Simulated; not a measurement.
Geometry optimisation: input, command and trajectory.

```yaml
crystal:
  lattice:
    - [4.4101334672, -2.2589388109, -0.010142997]
    - [4.4101334672, 2.2589388109, -0.010142997]
    - [-4.0704953343, 0.0, 7.7372305765]
  atoms:
    - { symbol: Ba, position: [0.859345605, 0.140654395, 0.25] }
    - { symbol: Ba, position: [0.140654395, 0.859345605, 0.75] }
    - { symbol: S, position: [0.8008516311, 0.5148967455, 0.0233185736] }
    - { symbol: S, position: [0.4851032545, 0.1991483689, 0.4766814264] }
    - { symbol: S, position: [0.1991483689, 0.4851032545, 0.9766814264] }
    - { symbol: S, position: [0.5148967455, 0.8008516311, 0.5233185736] }
basis:
  ecutwfc: 420
kpoints:
  mp_grid: { grid: [8, 8, 4] }
hamiltonian:
  xc: lda
scf:
  occupations: { method: gaussian, width: 0.02 }
output:
  forces: true
  stress: true
  eigenvalues: true
relax:
  adjacent_minimum: "off"
  f_tol: 0.01
  max_steps: 30
  cell: { stress_tol: 0.1, fix: [volume] }
```

```bash
dft run input.yaml --threads 1 --pin off --max-ram 2560MiB --backend cpu --events-out ev --progress --plain --runs-dir out
```

Method: DFT LDA, scalar-relativistic, plane waves, PAW.

The volume is held at 0.94 times that of the relaxed cell.

Of 8 frames 7 are shown, positions in Å and forces in eV/Å; the SCF threshold varies from step to step. Steps run on the plane waves of an earlier cell, with a Pulay correction in the pressure. The basis is chosen afresh for the last frame, the zero of the energies, and at times for earlier ones too; energy and pressure can step there, also at an unchanged geometry. Where two frames share a geometry here, they differ by under 2 meV/atom and 0.3 GPa.

```xyz
6
Lattice="4.4101 -2.2589 -0.0101 4.4101 2.2589 -0.0101 -4.0705 0.0000 7.7372" Properties=species:S:1:pos:R:3:forces:R:3 pbc="T T T" step=1 free_energy_over_end_meV_per_atom=1.25 pressure_GPa=3.46
Ba    3.3925   -1.6235    1.9242    0.0000    0.0251    0.0000
Ba    1.3573    1.6235    5.7928    0.0000   -0.0251    0.0000
S     5.7077   -0.6460    0.1671   -0.1968    0.0803    0.0585
S     1.0773   -0.6460    3.6813    0.1968    0.0803   -0.0585
S    -0.9579    0.6460    7.5499    0.1968   -0.0803   -0.0585
S     3.6725    0.6460    4.0357   -0.1968   -0.0803    0.0585
6
Lattice="4.4169 -2.2502 -0.0075 4.4169 2.2502 -0.0075 -4.0721 0.0000 7.7531" Properties=species:S:1:pos:R:3:forces:R:3 pbc="T T T" step=2 free_energy_over_end_meV_per_atom=0.53 pressure_GPa=3.24
Ba    3.3988   -1.6102    1.9307    0.0000   -0.0212    0.0000
Ba    1.3628    1.6102    5.8073    0.0000    0.0212    0.0000
S     5.7115   -0.6447    0.1781   -0.0633    0.0311    0.0210
S     1.0861   -0.6447    3.6834    0.0633    0.0311   -0.0210
S    -0.9499    0.6447    7.5599    0.0633   -0.0311   -0.0210
S     3.6755    0.6447    4.0546   -0.0633   -0.0311    0.0210
6
Lattice="4.4226 -2.2405 -0.0168 4.4226 2.2405 -0.0168 -4.0937 0.0000 7.7849" Properties=species:S:1:pos:R:3:forces:R:3 pbc="T T T" step=3 free_energy_over_end_meV_per_atom=0.29 pressure_GPa=3.08
Ba    3.3992   -1.6049    1.9294    0.0000    0.0053    0.0000
Ba    1.3524    1.6049    5.8218    0.0000   -0.0053    0.0000
S     5.7151   -0.6433    0.1715    0.0098   -0.0126   -0.0032
S     1.0834   -0.6433    3.6873   -0.0098   -0.0126    0.0032
S    -0.9635    0.6433    7.5797   -0.0098    0.0126    0.0032
S     3.6682    0.6433    4.0639    0.0098    0.0126   -0.0032
6
Lattice="4.4218 -2.2381 -0.0248 4.4218 2.2381 -0.0248 -4.1067 0.0000 7.8023" Properties=species:S:1:pos:R:3:forces:R:3 pbc="T T T" step=4 free_energy_over_end_meV_per_atom=0.23 pressure_GPa=3.05
Ba    3.3951   -1.5981    1.9258    0.0000    0.0039    0.0000
Ba    1.3417    1.5981    5.8270    0.0000   -0.0039    0.0000
S     5.7115   -0.6476    0.1624    0.0134   -0.0091   -0.0048
S     1.0787   -0.6476    3.6892   -0.0134   -0.0091    0.0048
S    -0.9747    0.6476    7.5904   -0.0134    0.0091    0.0048
S     3.6582    0.6476    4.0636    0.0134    0.0091   -0.0048
6
Lattice="4.4205 -2.2338 -0.0613 4.4205 2.2338 -0.0613 -4.1696 0.0000 7.8543" Properties=species:S:1:pos:R:3:forces:R:3 pbc="T T T" step=5 free_energy_over_end_meV_per_atom=0.09 pressure_GPa=2.95
Ba    3.3781   -1.5727    1.9023    0.0000    0.0027    0.0000
Ba    1.2933    1.5727    5.8294    0.0000   -0.0027    0.0000
S     5.7016   -0.6667    0.1177    0.0145   -0.0025   -0.0042
S     1.0546   -0.6667    3.6868   -0.0145   -0.0025    0.0042
S    -1.0302    0.6667    7.6139   -0.0145    0.0025    0.0042
S     3.6168    0.6667    4.0449    0.0145    0.0025   -0.0042
6
Lattice="4.4220 -2.2379 -0.0811 4.4220 2.2379 -0.0811 -4.2056 0.0000 7.8568" Properties=species:S:1:pos:R:3:forces:R:3 pbc="T T T" step=6 free_energy_over_end_meV_per_atom=0.03 pressure_GPa=2.94
Ba    3.3706   -1.5625    1.8831    0.0000   -0.0018    0.0000
Ba    1.2678    1.5625    5.8115    0.0000    0.0018    0.0000
S     5.7014   -0.6777    0.0924   -0.0011   -0.0020   -0.0014
S     1.0398   -0.6777    3.6738    0.0011   -0.0020    0.0014
S    -1.0630    0.6777    7.6022    0.0011    0.0020    0.0014
S     3.5986    0.6777    4.0208   -0.0011    0.0020   -0.0014
6
Lattice="4.4160 -2.2403 -0.0962 4.4160 2.2403 -0.0962 -4.2266 0.0000 7.8739" Properties=species:S:1:pos:R:3:forces:R:3 pbc="T T T" step=8 free_energy_over_end_meV_per_atom=0.00 pressure_GPa=2.91
Ba    3.3594   -1.5566    1.8723    0.0000   -0.0008    0.0000
Ba    1.2460    1.5566    5.8092    0.0000    0.0008    0.0000
S     5.6895   -0.6859    0.0710   -0.0010   -0.0002    0.0025
S     1.0292   -0.6859    3.6735    0.0010   -0.0002   -0.0025
S    -1.0841    0.6859    7.6105    0.0010    0.0002   -0.0025
S     3.5762    0.6859    4.0080   -0.0010    0.0002    0.0025
```

The run took 120 s on 1 thread of Arm Neoverse V2 (shared host), peak memory 0.55 GiB.